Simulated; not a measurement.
## From three elastic constants to directional properties of MnRh

These are results of DFT PBEsol, scalar-relativistic, plane waves, PAW, not measurements. Cutoff 420 eV, 14×14×14 k-points (Γ-centred), Gaussian smearing of 0.20 eV. Collinear spin, site moments 3.4, 0.6 μB.

Relaxed structure:
```
Mn Rh
1.0
     2.98784    0.00000    0.00000
     0.00000    2.98784    0.00000
     0.00000    0.00000    2.98784
Mn Rh
1 1
Cartesian
  0.0000 0.0000 0.0000
  1.4939 1.4939 1.4939
```

In a metal, frequencies and elastic constants depend on the k mesh and the smearing, soft modes and shear constants most.

With ions relaxed, on the cubic axes: C11 = 291.6, C12 = 163.2, C44 = 124.4 GPa. The density is 9.827 g/cm³.

Question: Is the crystal stable against strain, and how anisotropic is it?

Answer: Born's conditions hold: C11 + 2C12 = 618.1, C11 − C12 = 128.3 and C44 = 124.4 GPa are all positive. B = (C11 + 2C12)/3 = 206.0 GPa. The two shear moduli are C44 and C′ = (C11 − C12)/2 = 64.2 GPa, so Zener's ratio is A = C44/C′ = 1.94: the tetragonal shear C′ is the soft one, as in many fcc and bcc metals and zincblende crystals. The Cauchy pressure C12 − C44 is 38.8 GPa; it would vanish for pair forces between atoms on inversion centres at zero pressure, and a positive value is usual with metallic or many-body binding.

Question: Give the sound speeds along the three symmetry directions.

Answer: The Christoffel equation gives ρv² for each branch:
| direction | branch | ρv² | GPa | v (m/s) |
| --- | --- | --- | --- | --- |
| [100] | L | C11 | 291.6 | 5447 |
| [100] | T (×2) | C44 | 124.4 | 3558 |
| [110] | L | (C11 + C12 + 2C44)/2 | 351.8 | 5984 |
| [110] | T, u ∥ [001] | C44 | 124.4 | 3558 |
| [110] | T, u ∥ [1-10] | (C11 − C12)/2 | 64.2 | 2555 |
| [111] | L | (C11 + 2C12 + 4C44)/3 | 371.9 | 6152 |
| [111] | T (×2) | (C11 − C12 + C44)/3 | 84.2 | 2928 |

Question: How does Young's modulus depend on direction?

Answer: Inverting gives S11 = 5.735, S12 = -2.058, S44 = 8.038 TPa⁻¹. Along a unit vector (l, m, n), 1/E = S11 − 2(S11 − S12 − S44/2)(l²m² + m²n² + n²l²), where the last bracket is 0, 1/4 and 1/3 for [100], [110] and [111]: E = 174, 260 and 311 GPa. With A > 1 the body diagonal is stiffest. For a film on (001), the biaxial modulus is C11 + C12 − 2C12²/C11 = 272 GPa and the normal strain is −2C12/C11 = -1.12 times the in-plane one.

Cost: 2 runs of about 4.3 core-minutes in all, on Arm Neoverse V2 (shared hosts).